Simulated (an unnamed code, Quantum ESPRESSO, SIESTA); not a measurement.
## One calculation of CSO, 3 ways

```
S O C
1.0
     2.60072   -3.62786    0.00000
     2.60072    3.62786    0.00000
    -0.93099    0.00000    4.14162
S O C
1 1 1
Direct
  0.31168 0.31168 0.99850
  0.78374 0.78374 0.43643
  0.58039 0.58039 0.24835
```

The cell comes from a database or a generator and needn't be the stable form of this composition.

Alike in all runs: task band structure; functional LDA; k mesh 7 × 7 × 7; occupations fermi-dirac, width 0.05 eV; no spin polarisation; no spin-orbit coupling. LDA stands for any of its common fits. Pressure is positive in compression and, in plane waves, holds the error of the finite cutoff. Gaps are the smaller of the mesh's and the band path's.

```csv
program and potentials,plane-wave cutoff (eV),notes,band gap (eV),pressure (GPa),largest force (eV/Å)
"SIESTA, files PseudoDojo sr-lda-0.4.1-standard, DZP (energy shift 0.003 Ry)",-,atomic basis,4.86,0.42,1.283
"Quantum ESPRESSO, GBRV 1.5 LDA",612,-,4.78,-2.11,1.149
"unnamed code, all-electron LAPW, scalar-relativistic",-,-,4.78,-2.21,1.404
```

Force on atom 1 (S), eV/Å:

| program and potentials | x | y | z |
| --- | --- | --- | --- |
| SIESTA, files PseudoDojo sr-lda-0.4.1-standard, DZP (energy shift 0.003 Ry) | -0.950 | 0.000 | -0.862 |
| Quantum ESPRESSO, GBRV 1.5 LDA | 0.165 | 0.000 | 0.146 |
| unnamed code, all-electron LAPW, scalar-relativistic | 0.143 | 0.000 | 0.127 |

The band gap spans 4.78 (Quantum ESPRESSO, GBRV 1.5 LDA) to 4.86 eV (SIESTA, files PseudoDojo sr-lda-0.4.1-standard, DZP (energy shift 0.003 Ry)), with all-electron results at 4.78. The pressure spans -2.21 (unnamed code, all-electron LAPW, scalar-relativistic) to 0.42 GPa (SIESTA, files PseudoDojo sr-lda-0.4.1-standard, DZP (energy shift 0.003 Ry)), with all-electron results at -2.21. The atoms of the given cell lie far from their minimum at this level. The paths' points differ, which is worth about 0.01 eV. Rows in atomic bases carry the error of their basis and grid, which can be large.

Differences between rows come from potentials, basis sets and numerical settings, since the functional is the same but for its coding. Runs on potential files found faulty are left out.

Wall times with 3 atoms in the input: LDA band structure in the unnamed code, 2.7 min on 2 threads of Arm Neoverse V2. The hosts were shared, and the unnamed code was a development build. Quantum ESPRESSO was version 7.5.
